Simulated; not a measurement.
Zn2SeS under changes of volume

One of the cells (21.103 Å³/atom); the others are scaled copies at fixed shape and fractional positions:

```xyz
4
Lattice="1.9537 1.1280 6.3837 -1.9537 1.1280 6.3837 0.0000 -2.2560 6.3837" Properties=species:S:1:pos:R:3 pbc="T T T"
Se    0.0000    0.0000   11.9603
Zn    0.0000    0.0000    9.5061
Zn    0.0000    0.0000    0.0717
S     0.0000    0.0000    2.4006
```

The cell comes from a database or a generator and needn't be the stable form of this composition.

| Property | Result |
| --- | --- |
| Program | unnamed code |
| Functional | LDA |
| Potentials or basis | built-in PAW |
| Cutoff | 420 eV (not typed: the program's choice for these potentials) |
| k mesh | 8 × 8 × 8 |
| Occupations | fermi-dirac, width 0.05 eV |
| Spin | no spin polarisation |

```tsv
volume (Å³/atom)	energy over the lowest point (meV/atom)	pressure (GPa)	gap on the mesh (eV)	largest force (eV/Å)
19.837	0.00	0.8	1.50	0.049
20.259	0.01	-0.8	1.42	0.029
20.681	4.13	-2.3	1.33	0.010
21.103	11.92	-3.6	1.25	0.013
21.525	22.98	-4.8	1.17	0.030
21.947	36.94	-5.8	1.09	0.045
22.369	?	?	?	?
```

Problem. What does the run at 22.369 Å³/atom give?

Solution. Energy over the lowest point 53.48 meV/atom; pressure -6.7 GPa; gap on the mesh 1.02 eV; largest force 0.059 eV/Å.

Worked out: A Birch-Murnaghan fit of order 3 (a polynomial in V^(-2/3)) to the other rows has its minimum at 20.04 Å³/atom with B0 = V·E''(V) = 79 GPa and B' = 4.5 at fixed shape and positions, which overstates the stiffness. It gives 53.49 meV/atom at 22.369 Å³/atom, against the run's 53.48, and -dE/dV = -6.7 GPa, against -6.7. A straight line through the other rows of the gap, of slope -4.07 eV per unit of ln V (its deformation potential), extrapolates to 1.01 eV, against the run's 1.02.

Energies are extrapolated to zero smearing.

Caveats: the PAW data sets come from PBE, with cores solved anew for the run's functional, which leaves a small shift of forces and pressure.

A mesh can miss the band edges. Spin-orbit coupling on Se is left out.

Run times: 7 timed runs behind this (LDA single point; inputs of 4 atoms) took 9.2 to 14 s of wall time each (median 12 s), on 2 threads of Arm Neoverse V1. Launch command: `dft run input.yaml --threads 2 --pin off --max-ram 5632MiB --backend cpu --events-out ev --progress --plain --runs-dir out`. The hosts were shared with other jobs. The program was a development build.
